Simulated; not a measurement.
# CuO (P1): notebook, part 2 of 2

The steps go on from the part before.

**4. Relaxation of cell and atoms, PBEsol, target pressure 5 GPa, at which the enthalpy is minimised (atom 8 moved 0.30 Å)**

Contents of input.yaml:

```yaml
crystal:
  lattice:
    - [-2.34185, 1.7113, 0.0]
    - [0.85003, 0.0, -5.05787]
    - [-2.34185, -5.1339, 0.0]
  atoms:
    - { symbol: Cu, position: [0.24799691, 0.00060149, 0.24329664] }
    - { symbol: Cu, position: [0.74799691, 0.00060149, 0.74329664] }
    - { symbol: Cu, position: [0.99799691, 0.50060149, 0.49329664] }
    - { symbol: Cu, position: [0.49799691, 0.50060149, 0.99329664] }
    - { symbol: O, position: [0.70719691, 0.75060149, 0.28409664] }
    - { symbol: O, position: [0.20719691, 0.75060149, 0.78409664] }
    - { symbol: O, position: [0.78879691, 0.25060149, 0.20249664] }
    - { symbol: O, position: [0.30482166, 0.24578955, 0.75612355] }
hamiltonian:
  xc: pbesol
  pseudopotentials: { kind: paw }
kpoints:
  mp_grid: { grid: [9, 5, 5] }
scf:
  occupations: { method: fermi_dirac, width: 0.05 }
output:
  forces: true
  stress: true
  eigenvalues: true
relax:
  f_tol: 0.01
  max_steps: 40
  cell: { stress_tol: 0.05, p_target: 5.0 }
```

Started as:

```sh
$ dft run input.yaml --threads 4 --pin off --max-ram 11264MiB --backend cpu --events-out ev --progress --plain --runs-dir out
```

Run time: 9.5 min. Hardware: 4 threads of Arm Neoverse V1, shared host; peak memory 0.71 GiB.

Results (log left out):

- Free energy: -28593.0876 eV
- Relaxed volume: 10.35 Å³/atom
- Relaxed cell: a = 2.853 Å, b = 5.084 Å, c = 6.368 Å, α = 90.09°, β = 116.31°, γ = 90.08°
- Space group after relaxing (to 0.05 Å): P4_2/mmc (No. 131)
- Energy change on relaxing (the enthalpy is what falls): -68.3 meV/atom
- Ionic steps: 31
- Pressure after relaxing: 5.0 GPa
- Band gap on the k mesh: none (metal or under the smearing width)

Step by step:
| step | energy change (eV) | largest force (eV/Å) | volume (Å³) |
| --- | --- | --- | --- |
| 1 | 0.0000 | 2.4692 | 81.08 |
| 2 | -0.1743 | 1.7623 | 79.88 |
| 3 | -0.3858 | 0.0113 | 79.66 |
| 4 | -0.4046 | 0.0108 | 80.11 |
| 5 | -0.4226 | 0.0039 | 80.64 |
| 6 | -0.4275 | 0.0026 | 80.82 |
| 7 | -0.4270 | 0.0030 | 80.80 |
| 8 | -0.4446 | 0.0032 | 80.80 |
| 9 | -0.4768 | 0.0067 | 81.53 |
| 10 | -0.4997 | 0.0139 | 82.39 |
| 11 | -0.4897 | 0.0050 | 81.95 |
| 12 | -0.4893 | 0.0006 | 81.93 |
| 13 | -0.5035 | 0.0011 | 81.93 |
| 14 | -0.5193 | 0.0250 | 82.30 |
| 15 | -0.5253 | 0.0119 | 82.50 |
| 16 | -0.5254 | 0.0024 | 82.50 |
| 17 | -0.5322 | 0.0027 | 82.50 |
| 18 | -0.5350 | 0.0221 | 82.53 |
| 19 | -0.5393 | 0.0136 | 82.68 |
| 20 | -0.5407 | 0.0083 | 82.73 |
| 21 | -0.5397 | 0.0089 | 82.69 |
| 22 | -0.5419 | 0.0089 | 82.69 |
| 23 | -0.5440 | 0.0024 | 82.75 |
| 24 | -0.5443 | 0.0006 | 82.76 |
| 25 | -0.5449 | 0.0008 | 82.76 |
| 26 | -0.5452 | 0.0016 | 82.76 |
| 27 | -0.5454 | 0.0014 | 82.77 |
| 28 | -0.5456 | 0.0004 | 82.77 |
| 29 | -0.5458 | 0.0005 | 82.77 |
| 30 | -0.5460 | 0.0007 | 82.78 |
| 31 | -0.5462 | 0.0008 | 82.78 |

Final structure:
```
CELL_PARAMETERS angstrom
-2.01671 2.01168 -0.15450
0.40001 0.00230 -5.06799
-2.01842 -6.03738 -0.15167
ATOMIC_POSITIONS crystal
Cu 0.25000 0.00000 0.25000
Cu 0.75000 0.00000 0.75000
Cu 0.00000 0.50000 0.50000
Cu 0.50000 0.50000 0.00000
O 0.74999 0.74971 0.25050
O 0.24999 0.74971 0.75050
O 0.75001 0.25029 0.24950
O 0.25001 0.25029 0.74950
```

Levels at points of the mesh, in eV from the Fermi level:
```csv
k point,band 48,band 49,band 50,band 51,band 52,band 53
"(0.00, 0.00, 0.00)",-1.61,0.24,0.47,0.71,0.72,1.52
```

Caveat: the plane-wave basis is chosen anew once the cell has moved, so the energies of steps on either side of that aren't comparable; the pressure holds a Pulay correction of +0.7 GPa for the finite cutoff; the run has no spin polarisation; semilocal functionals often make such compounds metallic where correlation or magnetic order opens a gap, which also shifts bond lengths; the PAW data sets come from PBE, with cores solved anew for the run's functional, which leaves a small shift of forces and pressure. Zero-point motion and thermal expansion aren't in these numbers.

**5. Relaxation of cell and atoms, PBEsol, target pressure 10 GPa, at which the enthalpy is minimised (atom 8 moved 0.30 Å)**

Changes to input.yaml since step 4:

```diff
@@ -25,2 +25,6 @@
   eigenvalues: true
+  write_density: true
+  write_potential: true
+  elf: true
+  volumetric_format: npy
 relax:
@@ -28,2 +32,2 @@
   max_steps: 40
-  cell: { stress_tol: 0.05, p_target: 5.0 }
+  cell: { stress_tol: 0.05, p_target: 10.0 }
```

Started as:

```sh
$ dft run input.yaml --threads 4 --pin off --max-ram 11264MiB --backend cpu --events-out ev --progress --plain --runs-dir out
```

It took 3.5 min on 4 threads of Arm Neoverse V1, shared host; peak memory 0.7 GiB.

The run converged. Its results:

```yaml
Free_energy: -28592.7780 eV
Relaxed_volume: 9.59 Å³/atom
Relaxed_cell: a = 2.832 Å, b = 5.032 Å, c = 5.645 Å, α = 94.21°, β = 104.06°, γ = 98.44°
Space_group_after_relaxing_to_0.05_Å: C2/c (No. 15)
Energy_change_on_relaxing_the_enthalpy_is_what_falls: -29.6 meV/atom
Ionic_steps: 11
Pressure_after_relaxing: 10.0 GPa
Band_gap_on_the_k_mesh: none (metal or under the smearing width)
```

Step by step:
```tsv
step	energy change (eV)	largest force (eV/Å)	volume (Å³)
1	0.0000	2.4692	81.08
2	-0.1240	1.8145	78.08
3	-0.1545	0.3154	75.44
4	-0.2754	0.0422	77.16
5	-0.2685	0.0010	77.00
6	-0.2585	0.0065	76.82
7	-0.2575	0.0020	76.80
8	-0.2568	0.0002	76.79
9	-0.2425	0.0010	76.79
10	-0.2371	0.0015	76.69
11	-0.2367	0.0016	76.69
```

Final structure:
```cif
data_structure
_symmetry_space_group_name_H-M 'P 1'
_symmetry_Int_Tables_number 1
_cell_length_a 2.8323
_cell_length_b 5.0321
_cell_length_c 5.6446
_cell_angle_alpha 94.214
_cell_angle_beta 104.060
_cell_angle_gamma 98.445
_cell_volume 76.69
loop_
_atom_site_label
_atom_site_type_symbol
_atom_site_fract_x
_atom_site_fract_y
_atom_site_fract_z
_atom_site_occupancy
Cu1 Cu 0.24999 0.00000 0.25000 1
Cu2 Cu 0.75001 0.00000 0.75000 1
Cu3 Cu 0.00009 0.50000 0.50001 1
Cu4 Cu 0.49991 0.50000 0.99999 1
O1 O 0.71213 0.74992 0.28767 1
O2 O 0.21215 0.74994 0.78767 1
O3 O 0.78786 0.25008 0.21233 1
O4 O 0.28786 0.25006 0.71233 1
```

Levels at points of the mesh, in eV from the Fermi level:
```
           k point  band 48  band 49  band 50  band 51  band 52  band 53
(0.00, 0.00, 0.00)    -1.58     0.02     0.25     0.25     0.95     1.86
```

Caveat: the plane-wave basis is chosen anew once the cell has moved, so the energies of steps on either side of that aren't comparable; the pressure holds a Pulay correction of +0.8 GPa for the finite cutoff; the run has no spin polarisation; semilocal functionals often make such compounds metallic where correlation or magnetic order opens a gap, which also shifts bond lengths; the PAW data sets come from PBE, with cores solved anew for the run's functional, which leaves a small shift of forces and pressure.

**6. Overview**

```csv
cell,target pressure (GPa),gap on the mesh (eV),pressure (GPa)
relaxed from: atom 8 moved 0.30 Å,0,none,0.0
relaxed to 2 GPa from: atom 8 moved 0.30 Å,2,none,2.0
relaxed to 5 GPa from: atom 8 moved 0.30 Å,5,none,5.0
relaxed to 10 GPa from: atom 8 moved 0.30 Å,10,none,10.0
```

Alike in all rows: task relaxation of cell and atoms; level PBEsol; potentials or basis built-in PAW; no spin polarisation; k mesh 9 × 5 × 5; cutoff (eV) 420; smearing fermi-dirac 0.05 eV.

Caveats: the plane-wave basis is chosen anew once the cell has moved, so the energies of steps on either side of that aren't comparable; the run has no spin polarisation; semilocal functionals often make such compounds metallic where correlation or magnetic order opens a gap, which also shifts bond lengths; the PAW data sets come from PBE, with cores solved anew for the run's functional, which leaves a small shift of forces and pressure.

Absolute energies hang on the potentials; compare differences alone.
